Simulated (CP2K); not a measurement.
# Ni under changes of volume

One of the cells (10.492 Å³/atom); the others are scaled copies at fixed shape and fractional positions:

```
Ni
1.0
     2.45730    0.00000    0.00000
     1.22865    2.12808    0.00000
     1.22865    0.70936    2.00638
Ni
1
Direct
  0.00000 0.00000 0.00000
```

- Program: CP2K 2026.2
- Functional: LDA
- Potentials or basis: GTH_POTENTIALS Ni GTH-PADE-q18; TZVP-MOLOPT-SR-GTH basis
- Density cutoff: 8163 eV
- k mesh: 13 × 13 × 13
- Occupations: fermi-dirac, width 0.1 eV
- Spin: collinear spin, ferromagnetic start
- Starting moments: [1.0] μB

```csv
volume (Å³/atom),energy over the lowest point (meV/atom),pressure (GPa),moment (μB per cell)
9.862,?,?,?
10.072,0.00,-2.0,0.63
10.282,6.54,-7.0,0.63
10.492,19.35,-11.5,0.63
10.702,37.64,-15.5,0.63
10.912,60.82,-19.0,0.64
11.122,88.30,-22.0,0.64
```

Task: What does the run at 9.862 Å³/atom give?

Result: Energy over the lowest point 0.50 meV/atom; pressure 3.7 GPa; moment 0.62 μB per cell.

Worked out: A Birch-Murnaghan fit of order 3 (a polynomial in V^(-2/3)) to the other rows has its minimum at 9.98 Å³/atom, just outside them, with B0 = V·E''(V) = 270 GPa and B' = 4.9. It gives 0.51 meV/atom at 9.862 Å³/atom, against the run's 0.50, and -dE/dV = 3.3 GPa, against 3.7. A straight line through the other rows of the moment, of slope 0.0109 μB per Å³/atom, extrapolates to 0.63 μB, against the run's 0.62.

Energies are extrapolated to zero smearing.

Caveats: the basis of atomic orbitals isn't converged, which shifts pressures, moduli and gaps.

Cost: 7 timed runs behind this (LDA single point) took 2.7 to 3.9 min of wall time each (median 3.1 min), on one thread of Arm Neoverse V1. Launch command: `OMP_NUM_THREADS=1 cp2k.psmp -i ni_eos.inp -o ni_eos.out`. The hosts were shared, so the times are rough.
